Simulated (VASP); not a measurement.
La3Pb:

```xyz
4
Lattice="5.0733 0.0000 0.0000 0.0000 5.0733 0.0000 0.0000 0.0000 5.0733" Properties=species:S:1:pos:R:3 pbc="T T T"
La    2.5367    2.5367    0.0000
La    2.5367    0.0000    2.5367
La    0.0000    2.5367    2.5367
Pb    0.0000    0.0000    0.0000
```

The cell comes from a database or a generator and needn't be the stable form of this composition.

Base run:

```yaml
Program: VASP 6.6.1
Functional: PBE
Potentials_or_basis: VASP PAW PBE potentials, release 64 (La, Pb_d)
Cutoff: 520 eV
k_mesh: 4 × 4 × 4
Occupations: fermi-dirac, width 0.1 eV
Spin: no spin polarisation
```

Its results: band gap on the k mesh none (metal or under the smearing width); pressure 0.4 GPa.

Q: The run is repeated on the same cell with these changes: k mesh from 4 × 4 × 4 to 3 × 3 × 3. What comes out?

A: Band gap on the k mesh none (metal or under the smearing width); pressure 1.2 GPa.

Caveats: some runs use coarse meshes.

Of two timed runs behind this (PBE single point; inputs of 4 atoms), the shorter took 18 s of wall time and the longer 30 s, on one MPI rank of Intel Xeon 6975P-C (Granite Rapids). Launch command: `mpirun -np 1 vasp_std > vasp.out`. The hosts were shared with other jobs, which can slow a run.
